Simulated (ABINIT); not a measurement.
# BiSe (Fm-3m) in ABINIT: density of states with LDA-VWN

Aim: the density of states of BiSe with LDA-VWN.

Everything below comes from runs of ABINIT 10.8.3 (patched build). Logs are shortened: lines on timing, memory, paths and dates and some standing lists are left out, and cuts for length are marked. The log counts tension as positive stress, the text compression.

## Step 1: Starting point

Symmetry: Fm-3m, No. 225, cubic system. Conventional cell: a = 5.990 Å, b = 5.990 Å, c = 5.990 Å, α = 90.00°, β = 90.00°, γ = 90.00°. Bi (site symmetry m-3m) is surrounded by 6 Se at 3.00 Å. Se (site symmetry m-3m) has 6 Bi at 3.00 Å as nearest neighbours.

Measurements of this composition are mostly on another form, of space group No. 164.

## Step 2: Density of states, LDA-VWN, spin-orbit coupling, no magnetisation

Input file run.abi:

```
# Datasets: ground state, then fixed potential
ndtset 2

# Pseudopotentials
pp_dirpath "./"
pseudos "Bi.LDA_PW-JTH.xml, Se.LDA_PW-JTH.xml"

# Structure
acell 3*1.0 Angstrom
rprim
     0.0000000000     2.9950000000     2.9950000000
     2.9950000000     0.0000000000     2.9950000000
     2.9950000000     2.9950000000     0.0000000000
ntypat 2
znucl 83 34
natom 2
typat 1 2
xred
     0.0000000000     0.0000000000     0.0000000000
     0.5000000000     0.5000000000     0.5000000000

# Plane-wave basis
ecut 15.0
pawecutdg 30.0

# Exchange and correlation
ixc -1007

# Bands and occupations
occopt 7
tsmear 0.00183747

# Spin
nspinor 2
nspden 1
pawspnorb 1

# SCF cycle
nstep 100
diemix 0.2

# Output
iomode 3
prtwf 0
prteig 0
prtebands 0
enunit 2
prtden1 1

# Dataset 1
kptopt1 4
ngkpt1 8 8 8
nshiftk1 1
shiftk1 0.0 0.0 0.0
nband1 30
tolvrs1 1.0e-9

# Dataset 2: density of states
iscf2 -3
getden2 1
nband2 34
nbdbuf2 2
tolwfr2 1.0e-10
kptopt2 4
ngkpt2 11 11 11
nshiftk2 1
shiftk2 0.0 0.0 0.0
prtdos2 2
dosdeltae2 0.02 eV
```

Potentials or basis: JTH PAW LDA v2.0.

Command:

```console
$ abinit run.abi > log 2>&1
```

run.abo:

```text
.Version 10.8.3 of ABINIT
 DATASET    1 : space group F4 3 2 (#209); Bravais cF (face-center cubic)
================================================================================
 Values of the parameters that define the memory need for DATASET  1.
     intxc =       0    ionmov =       0      iscf =      17    lmnmax =      18
     lnmax =       6     mgfft =      30  mpssoang =       3    mqgrid =    3001
     natom =       2  nloc_mem =       2    nspden =       1   nspinor =       2
    nsppol =       1      nsym =      24    n1xccc =       1    ntypat =       2
    occopt =       7   xclevel =       1
       mpw =        1036          nfft =       27000          nkpt =          32
 PAW method is used; the additional fine FFT grid is defined by:
   mgfftf=        40    nfftf =     64000
================================================================================
================================================================================

 DATASET    2 : space group F4 3 2 (#209); Bravais cF (face-center cubic)
================================================================================
 Values of the parameters that define the memory need for DATASET  2.
     intxc =       0    ionmov =       0      iscf =      -3    lmnmax =      18
     lnmax =       6     mgfft =      30  mpssoang =       3    mqgrid =    3001
     natom =       2  nloc_mem =       2    nspden =       1   nspinor =       2
    nsppol =       1      nsym =      24    n1xccc =       1    ntypat =       2
    occopt =       7   xclevel =       1
       mpw =        1026          nfft =       27000          nkpt =          66
 PAW method is used; the additional fine FFT grid is defined by:
   mgfftf=        40    nfftf =     64000
================================================================================
================================================================================

--------------------------------------------------------------------------------
------------- Echo of variables that govern the present computation ------------
--------------------------------------------------------------------------------
 -outvars: echo values of preprocessed input variables --------
            acell      1.8897261259E+00  1.8897261259E+00  1.8897261259E+00 Bohr
              amu      2.08980370E+02  7.89600000E+01
           diemix      2.00000000E-01
        dosdeltae1     0.00000000E+00 Hartree
        dosdeltae2     7.34986444E-04 Hartree
             ecut      1.50000000E+01 Hartree
           enunit           2
           getden1          0
           getden2          1
             iscf1         17
             iscf2         -3
                       outvar_i_n : Printing only first  50 k-points.
              ixc       -1007
           jdtset        1    2
                       outvar_i_n : Printing only first  50 k-points.
           kptopt           4
         kptrlatt1       8    0    0      0    8    0      0    0    8
         kptrlatt2      11    0    0      0   11    0      0    0   11
          kptrlen1     6.40325325E+01
          kptrlen2     8.80447322E+01
            natom           2
            nband1         30
            nband2         34
           nbdbuf1          0
           nbdbuf2          2
           ndtset           2
            ngfft          30      30      30
          ngfftdg          40      40      40
             nkpt1         32
             nkpt2         66
          nspinor           2
            nstep         100
             nsym          24
           ntypat           2
                       prtocc : prtvol=0, do not print more k-points.
           occopt           7
        pawcpxocc           2
        pawecutdg      3.00000000E+01 Hartree
        pawspnorb           1
           prtdos1          0
           prtdos2          2
        prtebands           0
           prteig           0
            prtwf           0
            rprim      0.0000000000E+00  2.9950000000E+00  2.9950000000E+00
                       2.9950000000E+00  0.0000000000E+00  2.9950000000E+00
                       2.9950000000E+00  2.9950000000E+00  0.0000000000E+00
          spgroup         209
           tolvrs1     1.00000000E-09
           tolvrs2     0.00000000E+00
           tolwfr1     0.00000000E+00
           tolwfr2     1.00000000E-10
           tsmear      1.83747000E-03 Hartree
            typat      1  2
           useylm           1
                       outvars : Printing only first  50 k-points.
           xangst      0.0000000000E+00  0.0000000000E+00  0.0000000000E+00
                       2.9950000000E+00  2.9950000000E+00  2.9950000000E+00
            xcart      0.0000000000E+00  0.0000000000E+00  0.0000000000E+00
                       5.6597297471E+00  5.6597297471E+00  5.6597297471E+00
             xred      0.0000000000E+00  0.0000000000E+00  0.0000000000E+00
                       5.0000000000E-01  5.0000000000E-01  5.0000000000E-01
            znucl       83.00000   34.00000

================================================================================

 chkinp: Checking input parameters for consistency, jdtset=   1.

 chkinp: Checking input parameters for consistency, jdtset=   2.

================================================================================
== DATASET  1 ==================================================================

--- !DatasetInfo
iteration_state: {dtset: 1, }
[... 229 lines left out ...]
 R(1)=  0.0000000  5.6597297  5.6597297  G(1)= -0.0883434  0.0883434  0.0883434
 R(2)=  5.6597297  0.0000000  5.6597297  G(2)=  0.0883434 -0.0883434  0.0883434
 R(3)=  5.6597297  5.6597297  0.0000000  G(3)=  0.0883434  0.0883434 -0.0883434
 Unit cell volume ucvol=  3.6259105E+02 bohr^3
 Angles (23,13,12)=  6.00000000E+01  6.00000000E+01  6.00000000E+01 degrees

 Coarse grid specifications (used for wave-functions):

 getcut: wavevector=  0.0000  0.0000  0.0000  ngfft=  30  30  30
         ecut(hartree)=     15.000   => boxcut(ratio)=   2.15220

 Fine grid specifications (used for densities):

 getcut: wavevector=  0.0000  0.0000  0.0000  ngfft=  40  40  40
         ecut(hartree)=     30.000   => boxcut(ratio)=   2.02686
--------------------------------------------------------------------------------

================================================================================

--- !BeginCycle
iteration_state: {dtset: 2, }
solver: {iscf: -3, nstep: 100, nline: 4, wfoptalg: 10, }
tolerances: {tolwfr: 1.00E-10, }
...

     iter   Etot(hartree)      deltaE(h)  residm     vres2
 Non-SCF case, kpt    1 (  0.00000  0.00000  0.00000), residuals and eigenvalues=
  4.70E-11  3.92E-11  6.68E-11  8.80E-11  6.38E-11  8.79E-11  8.11E-11  9.09E-11
  9.07E-11  9.50E-11  8.21E-11  4.79E-11  2.65E-11  8.45E-11  5.49E-11  8.21E-11
  6.88E-11  5.59E-11  3.78E-11  9.17E-11  3.33E-11  4.09E-11  4.82E-11  4.44E-11
  5.40E-11  8.21E-11  7.91E-11  6.06E-11  6.30E-11  9.34E-11  5.76E-11  6.64E-11
  1.68E-05  4.69E-04
 -7.0984E-01 -7.0984E-01 -7.0984E-01 -7.0984E-01 -6.0012E-01 -6.0012E-01
 -6.0012E-01 -6.0012E-01 -6.0003E-01 -6.0003E-01 -3.6524E-01 -3.6524E-01
 -1.2122E-01 -1.2122E-01  6.1075E-02  6.1075E-02  9.3179E-02  9.3179E-02
  9.3179E-02  9.3179E-02  2.4090E-01  2.4090E-01  3.2951E-01  3.2951E-01
  3.2951E-01  3.2951E-01  3.9294E-01  3.9294E-01  3.9294E-01  3.9294E-01
  3.9819E-01  3.9819E-01  4.5674E-01  4.5891E-01
 prteigrs : prtvol=0 or 1, do not print more k-points.

--- !ResultsGS
iteration_state: {dtset: 2, }
comment   : Summary of ground state results
lattice_vectors:
- [  0.0000000,   5.6597297,   5.6597297, ]
- [  5.6597297,   0.0000000,   5.6597297, ]
- [  5.6597297,   5.6597297,   0.0000000, ]
lattice_lengths: [   8.00407,    8.00407,    8.00407, ]
lattice_angles: [ 60.000,  60.000,  60.000, ] # degrees, (23, 13, 12)
lattice_volume:   3.6259105E+02
convergence: {deltae:  0.000E+00, res2:  0.000E+00, residm:  9.997E-11, diffor:  0.000E+00, }
etotal    :  -8.20899562E+01
entropy   :   0.00000000E+00
fermie    :   1.94926077E-01
cartesian_stress_tensor: null
pressure_GPa: null
xred      :
- [  0.0000E+00,   0.0000E+00,   0.0000E+00, Bi]
- [  5.0000E-01,   5.0000E-01,   5.0000E-01, Se]
cartesian_forces: null
force_length_stats: {min: null, max: null, mean: null, }
...

 Integrated electronic density in atomic spheres:
 ------------------------------------------------
 Atom  Sphere_radius  Integrated_density
    1        2.41231         12.19017344
    2        2.21132          3.90403456

================================================================================

 ----iterations are completed or convergence reached----

 Mean square residual over all n,k,spin=   57.521E-12; max=  99.972E-12
 reduced coordinates (array xred) for    2 atoms
       0.000000000000      0.000000000000      0.000000000000
       0.500000000000      0.500000000000      0.500000000000

 cartesian coordinates (angstrom) at end:
    1      0.00000000000000     0.00000000000000     0.00000000000000
    2      2.99500000000000     2.99500000000000     2.99500000000000
 length scales=  1.889726125908  1.889726125908  1.889726125908 bohr
              =  1.000000000000  1.000000000000  1.000000000000 angstroms
 Eigenvalues (hartree) for nkpt=  66  k points:
 kpt#   1, nband= 34, wtk=  0.00075, kpt=  0.0000  0.0000  0.0000 (reduced coord)
  -0.70984   -0.70984   -0.70984   -0.70984   -0.60012   -0.60012   -0.60012   -0.60012
  -0.60003   -0.60003   -0.36524   -0.36524   -0.12122   -0.12122    0.06108    0.06108
   0.09318    0.09318    0.09318    0.09318    0.24090    0.24090    0.32951    0.32951
   0.32951    0.32951    0.39294    0.39294    0.39294    0.39294    0.39819    0.39819
   0.45674    0.45891
      occupation numbers for kpt#   1
   1.00000    1.00000    1.00000    1.00000    1.00000    1.00000    1.00000    1.00000
   1.00000    1.00000    1.00000    1.00000    1.00000    1.00000    1.00000    1.00000
   1.00000    1.00000    1.00000    1.00000    0.00000    0.00000    0.00000    0.00000
   0.00000    0.00000    0.00000    0.00000    0.00000    0.00000    0.00000    0.00000
   0.00000    0.00000
 prteigrs : prtvol=0 or 1, do not print more k-points.

 Eigenvalues (   eV  ) for nkpt=  66  k points:
 kpt#   1, nband= 34, wtk=  0.00075, kpt=  0.0000  0.0000  0.0000 (reduced coord)
 -19.31578  -19.31578  -19.31578  -19.31578  -16.33019  -16.33019  -16.33019  -16.33019
 -16.32755  -16.32755   -9.93862   -9.93862   -3.29848   -3.29848    1.66194    1.66194
   2.53553    2.53553    2.53553    2.53553    6.55526    6.55526    8.96629    8.96629
   8.96629    8.96629   10.69256   10.69256   10.69256   10.69256   10.83522   10.83522
  12.42866   12.48760
 prteigrs : prtvol=0 or 1, do not print more k-points.

--- !EnergyTerms
iteration_state     : {dtset: 2, }
comment             : Components of total free energy in Hartree
kinetic             :  8.26927292583197E+00
hartree             :  2.05462809878680E+01
xc                  : -8.90522741931742E+00
Ewald energy        : -6.15224128559950E+01
psp_core            :  3.30522524034298E+00
local_psp           : -6.71157885504041E+01
PAW spherical_terms :  2.33302269070780E+01
internal            : -8.20924227645956E+01
'-kT*entropy'       : -2.73311347297071E-05
total_energy        : -8.20924500957303E+01
total_energy_eV     : -2.23384936743384E+03
...

--- !EnergyTermsDC
iteration_state     : {dtset: 2, }
comment             : '"Double-counting" decomposition of free energy'
band_energy         : -6.94381196951555E+00
Ewald energy        : -6.15224128559950E+01
psp_core            :  3.30522524034298E+00
xc_dc               : -2.28789976664929E+01
PAW spherical_terms :  5.94943920835979E+00
internal            : -8.20905580433007E+01
'-kT*entropy'       : -2.73311347297071E-05
total_energy_dc     : -8.20905853744354E+01
total_energy_dc_eV  : -2.23379862578244E+03
...

--- !EnergyTermsWithPAWCore
iteration_state     : {dtset: 2, }
comment             : 'Components of total free energy, including PAW core contributions'
Total energy        : -2.39465150896915E+04
Total energy DC     : -2.39465132249702E+04
Total energy (eV)   : -6.51617871350809E+05
Total energy DC (eV): -6.51617820609157E+05
...

== END DATASET(S) ==============================================================
================================================================================

 -outvars: echo values of variables after computation  --------
            acell      1.8897261259E+00  1.8897261259E+00  1.8897261259E+00 Bohr
           etotal1    -8.2089956202E+01
           etotal2    -8.2089956202E+01
            fcart1    -0.0000000000E+00 -0.0000000000E+00 -0.0000000000E+00
                      -0.0000000000E+00 -0.0000000000E+00 -0.0000000000E+00
            rprim      0.0000000000E+00  2.9950000000E+00  2.9950000000E+00
                       2.9950000000E+00  0.0000000000E+00  2.9950000000E+00
                       2.9950000000E+00  2.9950000000E+00  0.0000000000E+00
           strten1    -3.6425265749E-05 -3.6425265749E-05 -3.6425265749E-05
                       0.0000000000E+00  0.0000000000E+00  0.0000000000E+00
           xangst      0.0000000000E+00  0.0000000000E+00  0.0000000000E+00
                       2.9950000000E+00  2.9950000000E+00  2.9950000000E+00
             xred      0.0000000000E+00  0.0000000000E+00  0.0000000000E+00
                       5.0000000000E-01  5.0000000000E-01  5.0000000000E-01
 Calculation completed.
```

Run time: 4.1 min. Hardware: 1 thread of Intel Xeon 6975P-C (Granite Rapids), shared host; peak memory 0.14 GiB.

What came out:

```
Free energy                                           : -2233.7815 eV
Band gap on the k mesh                                : none (metal or under the smearing width)
Valence electrons inside the program's atomic spheres : Bi 12.19; Se 3.91
```

States per cell in windows of 1 eV (zero at the Fermi level; states under -8 eV left out):
```tsv
from (eV)	total
-8.0	0.00
-7.0	0.07
-6.0	0.69
-5.0	1.46
-4.0	1.61
-3.0	1.69
-2.0	0.46
-1.0	0.74
0.0	1.04
1.0	1.09
2.0	1.29
3.0	1.45
4.0	0.88
5.0	0.94
6.0	0.73
7.0	0.87
```

Caveat: the cutoff is too short for stress, so the log's stress isn't used.
